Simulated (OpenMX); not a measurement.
# TiS (P-6m2) in OpenMX: equation of state

How stiff is TiS in PBE, and what volume does it want? The cell is scaled to several volumes.

All numbers are computed with OpenMX 3.8.5; they aren't measurements. Logs are shortened: lines on timing, memory, paths and dates and some standing lists are left out, and cuts for length are marked.

### 1 Starting point

The structure is hexagonal, space group P-6m2 (No. 187). Conventional cell: a = 3.267 Å, b = 3.267 Å, c = 3.217 Å, α = 90.00°, β = 90.00°, γ = 120.00°. Ti (site symmetry -6m2) is surrounded by 6 S at 2.48 Å. Around S (site symmetry -6m2) lie 6 Ti at 2.48 Å.

The cell comes from a database or a generator and needn't be the stable form of this composition.

### 2 Single point, PBE, 14.57 Å³/atom (volume scaled by 0.98)

TiS.dat

```
System.CurrrentDirectory             ./
System.Name                          TiS
DATA.PATH                            ./DFT_DATA13
level.of.stdout                      1
level.of.fileout                     0
Species.Number                       2
<Definition.of.Atomic.Species
  Ti  Ti7.0-s3p2d1           Ti_PBE13
  S   S7.0-s2p2d1f1          S_PBE13
Definition.of.Atomic.Species>

Atoms.Number                         2
Atoms.SpeciesAndCoordinates.Unit     FRAC
<Atoms.SpeciesAndCoordinates
    1  Ti    0.6666666667    0.3333333333    0.0000000000   6.000  6.000
    2  S     0.0000000000    0.0000000000    0.5000000000   3.000  3.000
Atoms.SpeciesAndCoordinates>

Atoms.UnitVectors.Unit               Ang
<Atoms.UnitVectors
     3.2452428001    0.0000000000    0.0000000000
    -1.6226214001    2.8104627064    0.0000000000
     0.0000000000    0.0000000000    3.1954704386
Atoms.UnitVectors>

scf.XcType                           GGA-PBE
scf.SpinPolarization                 off
scf.ElectronicTemperature            580.226
scf.maxIter                          100
scf.EigenvalueSolver                 band
scf.Kgrid                            9 9 9
scf.Mixing.Type                      rmm-diisk
scf.Init.Mixing.Weight               0.05
scf.Min.Mixing.Weight                0.001
scf.Max.Mixing.Weight                0.3
scf.Mixing.History                   25
scf.Mixing.StartPulay                8
scf.criterion                        1.0e-8
MD.Type                              nomd
scf.Ngrid                            32 32 36
scf.energycutoff                     350.0
```

Potentials or basis: OpenMX 2013 PBE set, Ti7.0-s3p2d1, S7.0-s2p2d1f1, fixed grid of 32 × 32 × 36 points.

The run is started by

```
$ openmx TiS.dat -nt 1 > TiS.std
```

TiS.out:

```text
Required cutoff energy (Ryd) for 3D-grids = 355.7938
      Used cutoff energy (Ryd) for 3D-grids = 358.2996, 358.2996, 350.7821
  Num. of grids of a-, b-, and c-axes = 32, 32, 36

  Num.Grid1.    32
  Num.Grid2.    32
  Num.Grid3.    36

  Cell_Volume =    196.678249098665 (Bohr^3)
  GridVol     =      0.005335238962 (Bohr^3)
  Cell vectors (bohr) of the grid cell (gtv)
    gtv_a =  0.191644364331,  0.000000000000,  0.000000000000
    gtv_b = -0.095822182169,  0.165968888007,  0.000000000000
    gtv_c =  0.000000000000,  0.000000000000,  0.167737875932
    |gtv_a| =  0.191644364331
    |gtv_b| =  0.191644364336
    |gtv_c| =  0.167737875932

***********************************************************

***********************************************************
                  SCF history at MD= 1
***********************************************************

   SCF=   1  NormRD=  1.000000000000  Uele= -17.331661156874
   SCF=   2  NormRD=  0.617199323978  Uele= -17.371757831687
   SCF=   3  NormRD=  0.507574635765  Uele= -17.421863849957
   SCF=   4  NormRD=  0.274224140488  Uele= -17.540617542053
   SCF=   5  NormRD=  0.180526501832  Uele= -17.576181404439
   SCF=   6  NormRD=  0.125768501879  Uele= -17.583592856846
   SCF=   7  NormRD=  0.087972824844  Uele= -17.587459050084
   SCF=   8  NormRD=  0.061743062416  Uele= -17.589210252489
   SCF=   9  NormRD=  0.001963256892  Uele= -17.589552801276
   SCF=  10  NormRD=  0.000642068135  Uele= -17.588983761131
   SCF=  11  NormRD=  0.000833499346  Uele= -17.589444551472
   SCF=  12  NormRD=  0.000015647145  Uele= -17.589111433476
   SCF=  13  NormRD=  0.000001496397  Uele= -17.589117225226
   SCF=  14  NormRD=  0.000000463753  Uele= -17.589117107703
   SCF=  15  NormRD=  0.000000058008  Uele= -17.589117159213
   SCF=  16  NormRD=  0.000000012847  Uele= -17.589117162145

***********************************************************
        Total energy (Hartree) at MD = 1
***********************************************************

  Uele.        -17.589117162145

  Ukin.         27.854973911810
  UH0.       -1105.348770550368
  UH1.           0.004136515299
  Una.         -39.600226333320
  Unl.           7.337130374409
  Uxc0.         -5.675916494928
  Uxc1.         -5.675916494928
  Ucore.      1051.142537979272
  Uhub.          0.000000000000
  Ucs.           0.000000000000
  Uzs.           0.000000000000
  Uzo.           0.000000000000
  Uef.           0.000000000000
  UvdW           0.000000000000
  Utot.        -69.962051092754

  Note:
[... 19 lines left out ...]
  (see also PRB 72, 045121(2005) for the energy contributions)

  Chemical potential (Hartree)      -0.209924862829

***********************************************************
           Eigenvalues (Hartree) of SCF KS-eq.
***********************************************************

   Chemical Potential (Hatree) =  -0.20992486282937
   Number of States            =  17.99999999999991
   Eigenvalues
              Up-spin           Down-spin

   kloop=0
   k1=  -0.44444 k2=  -0.44445 k3=  -0.44444

    1   -2.31594449172729  -2.31594449172729
    2   -1.45217498267319  -1.45217498267319
    3   -1.44654795420564  -1.44654795420564
    4   -1.44201405258577  -1.44201405258577
    5   -0.70628874012828  -0.70628874012828
    6   -0.44549126416967  -0.44549126416967
[... 8 lines left out ...]
   15    0.05323209707161   0.05323209707161
   16    0.06415976891506   0.06415976891506
   [... 18 higher levels ...]

   kloop=1
   k1=  -0.44444 k2=  -0.44445 k3=  -0.33333

    1   -2.31607422274035  -2.31607422274035
    2   -1.45082592863713  -1.45082592863713
    3   -1.44684375502712  -1.44684375502712
    4   -1.44213483410408  -1.44213483410408
    5   -0.71028370229578  -0.71028370229578
    6   -0.45466572504722  -0.45466572504722
[... 8 lines left out ...]
   15    0.07291910001870   0.07291910001870
   16    0.10884886251724   0.10884886251724
   [... 18 higher levels ...]

   [... 362 further k-points ...]

   kloop=364
   k1=   0.00000 k2=  -0.00000 k3=   0.00000

    1   -2.31739940527660  -2.31739940527660
    2   -1.44745650463786  -1.44745650463786
    3   -1.44046345946452  -1.44046345946452
    4   -1.44041349795795  -1.44041349795795
    5   -0.78973123615810  -0.78973123615810
    6   -0.32431995870983  -0.32431995870983
[... 8 lines left out ...]
   15    0.11518920328807   0.11518920328807
   16    0.11526729531022   0.11526729531022
   [... 18 higher levels ...]

***********************************************************
                   Mulliken populations
***********************************************************

  Total spin moment (muB)   0.000000000

                    Up spin      Down spin     Sum           Diff
      1   Ti      5.854276232  5.854276232  11.708552465   0.000000000
      2    S      3.145723768  3.145723768   6.291447535   0.000000000

 Sum of MulP: up   =     9.00000 down          =     9.00000
              total=    18.00000 ideal(neutral)=    18.00000

  Decomposed Mulliken populations

    1   Ti          Up spin      Down spin     Sum           Diff
            multiple
  s           0    1.009552973  1.009552973   2.019105946   0.000000000
   sum over m      1.009552973  1.009552973   2.019105946   0.000000000
  s           1    0.147036969  0.147036969   0.294073939   0.000000000
   sum over m      0.147036969  0.147036969   0.294073939   0.000000000
  s           2    0.011146777  0.011146777   0.022293555   0.000000000
   sum over m      0.011146777  0.011146777   0.022293555   0.000000000
   sum over m+mul  1.167736720  1.167736720   2.335473439   0.000000000
  px          0    0.988516452  0.988516452   1.977032904   0.000000000
  py          0    0.988535564  0.988535564   1.977071128   0.000000000
  pz          0    0.989690138  0.989690138   1.979380276   0.000000000
   sum over m      2.966742154  2.966742154   5.933484308   0.000000000
  px          1    0.076902878  0.076902878   0.153805756   0.000000000
  py          1    0.076841427  0.076841427   0.153682853   0.000000000
  pz          1    0.055648987  0.055648987   0.111297975   0.000000000
   sum over m      0.209393292  0.209393292   0.418786584   0.000000000
   sum over m+mul  3.176135446  3.176135446   6.352270893   0.000000000
  d3z^2-r^2   0    0.353321603  0.353321603   0.706643205   0.000000000
  dx^2-y^2    0    0.332845223  0.332845223   0.665690446   0.000000000
  dxy         0    0.334917831  0.334917831   0.669835662   0.000000000
  dxz         0    0.244773101  0.244773101   0.489546203   0.000000000
  dyz         0    0.244546308  0.244546308   0.489092616   0.000000000
   sum over m      1.510404066  1.510404066   3.020808133   0.000000000
   sum over m+mul  1.510404066  1.510404066   3.020808133   0.000000000

    2    S          Up spin      Down spin     Sum           Diff
            multiple
  s           0    0.878850298  0.878850298   1.757700596   0.000000000
   sum over m      0.878850298  0.878850298   1.757700596   0.000000000
  s           1    0.010006855  0.010006855   0.020013711   0.000000000
   sum over m      0.010006855  0.010006855   0.020013711   0.000000000
   sum over m+mul  0.888857153  0.888857153   1.777714307   0.000000000
  px          0    0.707950179  0.707950179   1.415900359   0.000000000
  py          0    0.708058735  0.708058735   1.416117470   0.000000000
  pz          0    0.704082836  0.704082836   1.408165671   0.000000000
   sum over m      2.120091750  2.120091750   4.240183500   0.000000000
  px          1    0.003550012  0.003550012   0.007100025   0.000000000
  py          1    0.003510859  0.003510859   0.007021718   0.000000000
  pz          1   -0.002441799 -0.002441799  -0.004883597   0.000000000
   sum over m      0.004619073  0.004619073   0.009238145   0.000000000
   sum over m+mul  2.124710823  2.124710823   4.249421645   0.000000000
  d3z^2-r^2   0    0.033844238  0.033844238   0.067688476   0.000000000
  dx^2-y^2    0    0.031021050  0.031021050   0.062042100   0.000000000
  dxy         0    0.031038333  0.031038333   0.062076665   0.000000000
  dxz         0    0.030153464  0.030153464   0.060306928   0.000000000
  dyz         0    0.030038291  0.030038291   0.060076581   0.000000000
   sum over m      0.156095375  0.156095375   0.312190751   0.000000000
   sum over m+mul  0.156095375  0.156095375   0.312190751   0.000000000
  f5z^2-3r^2  0   -0.011080083 -0.011080083  -0.022160166   0.000000000
  f5xz^2-xr^2 0    0.004400575  0.004400575   0.008801151   0.000000000
  f5yz^2-yr^2 0    0.004357329  0.004357329   0.008714658   0.000000000
  fzx^2-zy^2  0   -0.005904217 -0.005904217  -0.011808435   0.000000000
  fxyz        0   -0.005928686 -0.005928686  -0.011857372   0.000000000
  fx^3-3*xy^2 0    0.003487379  0.003487379   0.006974758   0.000000000
  f3yx^2-y^3  0   -0.013271881 -0.013271881  -0.026543762   0.000000000
   sum over m     -0.023939584 -0.023939584  -0.047879168   0.000000000
   sum over m+mul -0.023939584 -0.023939584  -0.047879168   0.000000000

***********************************************************
       xyz-coordinates (Ang) and forces (Hartree/Bohr)
***********************************************************

<coordinates.forces
  2
    1    Ti     1.62262   0.93682   0.00000  -0.000078007219  0.000040795537 -0.000000000040
    2     S     0.00000   0.00000   1.59774   0.000058714121 -0.000029636002  0.000000000040
coordinates.forces>

***********************************************************
       Fractional coordinates of the final structure
***********************************************************

     1     Ti     0.66666666670000   0.33333333330000   0.00000000000000
     2      S     0.00000000000000   0.00000000000000   0.50000000000000
```

It took 89 s on 1 thread of Arm Neoverse V1, shared host; peak memory 0.63 GiB.

What came out:

* Free energy: -1903.7678 eV
* Largest force: 0.005 eV/Å
* Band gap on the k mesh: none (metal or under the smearing width)
* Mulliken charges: Ti +0.29; S -0.29 e

Caveat: the transition metal has a single d function, too few for pressures, volumes and moments; Mulliken charges move with the basis; the basis of atomic orbitals isn't converged, which shifts pressures, moduli and gaps.

### 3 Single point, PBE, 15.17 Å³/atom (volume scaled by 1.02)

Edit TiS.dat of step 2 so:

```diff
@@ -20,5 +20,5 @@
 <Atoms.UnitVectors
-     3.2452428001    0.0000000000    0.0000000000
-    -1.6226214001    2.8104627064    0.0000000000
-     0.0000000000    0.0000000000    3.1954704386
+     3.2888083047    0.0000000000    0.0000000000
+    -1.6444041524    2.8481915400    0.0000000000
+     0.0000000000    0.0000000000    3.2383677780
 Atoms.UnitVectors>
```

Potentials or basis: OpenMX 2013 PBE set, Ti7.0-s3p2d1, S7.0-s2p2d1f1, fixed grid of 32 × 32 × 36 points.

The run is started by

```
$ openmx TiS.dat -nt 1 > TiS.std
```

Wall time 86 s (1 thread of Arm Neoverse V1, shared host); peak memory 0.62 GiB.

Results (log left out):

| Property | Result |
| --- | --- |
| Free energy | -1903.7711 eV |
| Largest force | 0.005 eV/Å |
| Band gap on the k mesh | none (metal or under the smearing width) |
| Mulliken charges | Ti +0.30; S -0.30 e |

Caveat: the transition metal has a single d function, too few for pressures, volumes and moments; Mulliken charges move with the basis; the basis of atomic orbitals isn't converged, which shifts pressures, moduli and gaps.

### 4 Single point, PBE, 14.27 Å³/atom (volume scaled by 0.96)

Edit TiS.dat of step 3 so:

```diff
@@ -20,5 +20,5 @@
 <Atoms.UnitVectors
-     3.2888083047    0.0000000000    0.0000000000
-    -1.6444041524    2.8481915400    0.0000000000
-     0.0000000000    0.0000000000    3.2383677780
+     3.2230144121    0.0000000000    0.0000000000
+    -1.6115072061    2.7912123577    0.0000000000
+     0.0000000000    0.0000000000    3.1735829678
 Atoms.UnitVectors>
```

The run is started by

```
$ openmx TiS.dat -nt 1 > TiS.std
```

Wall time 89 s (1 thread of Arm Neoverse V1, shared host); peak memory 0.64 GiB.

The run converged. Its results:

```
Free energy            : -1903.7486 eV
Largest force          : 0.004 eV/Å
Band gap on the k mesh : none (metal or under the smearing width)
Mulliken charges       : Ti +0.29; S -0.29 e
```

Caveat: the transition metal has a single d function, too few for pressures, volumes and moments; Mulliken charges move with the basis; the basis of atomic orbitals isn't converged, which shifts pressures, moduli and gaps.

(Continued in part 2 of 2.)
